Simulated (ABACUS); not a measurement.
PrS:

```
CELL_PARAMETERS angstrom
0.00000 2.86660 2.86660
2.86660 0.00000 2.86660
2.86660 2.86660 0.00000
ATOMIC_POSITIONS crystal
Pr 0.00000 0.00000 0.00000
S 0.50000 0.50000 0.50000
```

* Program: ABACUS 3.10.1
* Task: single point
* Functional: PBE
* Potentials or basis: PseudoDojo NC SR 0.4.1 PBE standard, lanthanides 3+ (f in core)
* Cutoff: 776 eV
* Density cutoff: 3102 eV
* Basis: plane waves
* k mesh: 8 × 8 × 8
* Occupations: fermi-dirac, width 0.05 eV
* Spin: collinear spin, ferromagnetic start
* Starting moments: [1.0, 1.0] μB

On this cell: largest force zero by symmetry; net moment 0.00 μB per cell; band gap on the k mesh none (metal or under the smearing width).

The same run follows on a disturbed copy (atoms moved at random, drawn with an rms of 0.05 Å):

```
Pr S
1.0
     0.00000    2.86660    2.86660
     2.86660    0.00000    2.86660
     2.86660    2.86660    0.00000
Pr S
1 1
Direct
  0.97798 0.99222 0.01217
  0.49588 0.49436 0.50827
```

**Question.** What changes?

**Answer.** The energy (extrapolated to zero smearing) moves by +8.8 meV/atom; largest force 0.501 eV/Å; net moment 0.00 μB per cell; band gap on the k mesh none (metal or under the smearing width).

Forces in eV/Å, atoms in the order of the input:
```
Pr  -0.036  0.285  0.411
S    0.036 -0.285 -0.411
```

Caveats: the magnetic or orbital state may not be the lowest; all typed moments are zero, and the program then starts from 1 μB on every atom; spin-orbit coupling is left out, which moves the levels of the heavy elements; the 4f electrons are frozen in the core as for a trivalent ion, so they carry no moment and show no levels.

Of two timed runs behind this (PBE single point; inputs of 2 atoms), the shorter took 10 s of wall time and the longer 79 s, on 4 MPI ranks of Intel Xeon Platinum 8488C (Sapphire Rapids). Launch command: `OMP_NUM_THREADS=1 mpirun -np 4 abacus > log`. The hosts were shared with other jobs.
